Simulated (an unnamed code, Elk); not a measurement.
As (R-3m): two all-electron programs compared

```
CELL_PARAMETERS angstrom
1.88080 1.08588 3.51406
-1.88080 1.08588 3.51406
0.00000 -2.17176 3.51406
ATOMIC_POSITIONS crystal
As 0.77400 0.77400 0.77400
As 0.22600 0.22600 0.22600
```

Cell and positions are as listed in the database, not relaxed. Both programs use LDA, scalar-relativistic bands, a 8×8×8 mesh for the density and a 16×16×16 mesh for the levels. Elk 11.2.3 with local patches: APW+lo, RKmax 7.5, extra and conduction local orbitals on the fine mesh. The unnamed code: LAPW with a basis error target of 1 meV/atom.

**Question.** How do the interband spectra along x compare, as means of ε₂ over windows of 3 eV (independent particles; Gaussian lines of σ = 0.15 eV in the unnamed code, Lorentzian lines of half width 0.19 eV in Elk)?

**Answer.** 

```json
{"window (eV)": "3 to 6", "Elk": "12.31", "unnamed code": "12.46", "unnamed code/Elk": "1.01"}
{"window (eV)": "6 to 9", "Elk": "3.03", "unnamed code": "2.76", "unnamed code/Elk": "0.91"}
{"window (eV)": "9 to 12", "Elk": "1.49", "unnamed code": "1.41", "unnamed code/Elk": "0.95"}
{"window (eV)": "12 to 15", "Elk": "0.62", "unnamed code": "0.57", "unnamed code/Elk": "0.92"}
{"window (eV)": "15 to 18", "Elk": "0.36", "unnamed code": "0.34", "unnamed code/Elk": "0.94"}
{"window (eV)": "18 to 21", "Elk": "0.17", "unnamed code": "0.15", "unnamed code/Elk": "0.88"}
{"window (eV)": "21 to 24", "Elk": "0.09", "unnamed code": "0.08", "unnamed code/Elk": "–"}
```

Lorentzian tails move some weight between windows, most of all next to a gap or a strong peak.

Known limits: these sums move with the mesh, by several per cent and more for small sheets; Fermi surface not resolved by the mesh.

Wall time with 2 atoms in the input: LDA band structure in the unnamed code, 2.2 min on one thread of Intel Xeon 6975P-C (Granite Rapids). The hosts were shared, and the unnamed code was a development build.
